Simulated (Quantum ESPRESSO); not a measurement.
CrN: equation of state with PBEsol

Crystal: CrN.

```
CELL_PARAMETERS angstrom
2.67179 0.00000 0.00000
-1.33589 2.31383 0.00000
0.00000 0.00000 2.57894
ATOMIC_POSITIONS crystal
Cr 0.66667 0.33333 0.50000
N 0.33333 0.66667 0.00000
```

The cell comes from a database or a generator and needn't be the stable form of this composition.

| Property | Result |
| --- | --- |
| Program | Quantum ESPRESSO 7.5 |
| Task | equation of state |
| Functional | PBEsol |
| Potentials or basis | GBRV 1.5 PBEsol |
| Cutoff | 612 eV |
| Density cutoff | 4898 eV |
| k mesh | 11 × 11 × 10 |
| Occupations | fermi-dirac, width 0.05 eV |
| Spin | collinear spin, ferromagnetic start |
| Starting moments | [3.0, 0.0] μB |

- Equilibrium volume: 7.81 Å³/atom
- Bulk modulus at fixed shape and positions: 392 GPa
- Pressure derivative of the bulk modulus: 4.4

Energy against volume, from the lowest point:
```
volume (Å³/atom)  energy (meV/atom)
           7.493              17.23
           7.653               4.17
           7.812               0.00
           7.972               3.80
           8.131              14.73
           8.290              32.08
           8.450              55.15
```

All runs of the series together: 110 s on 2 threads of Intel(R) Xeon(R) 6975P-C (Granite Rapids), on a shared host.

Caveat: the cell was scaled at fixed shape and fractional positions, which overstates the stiffness of a crystal with free parameters, most of all of layers and chains.
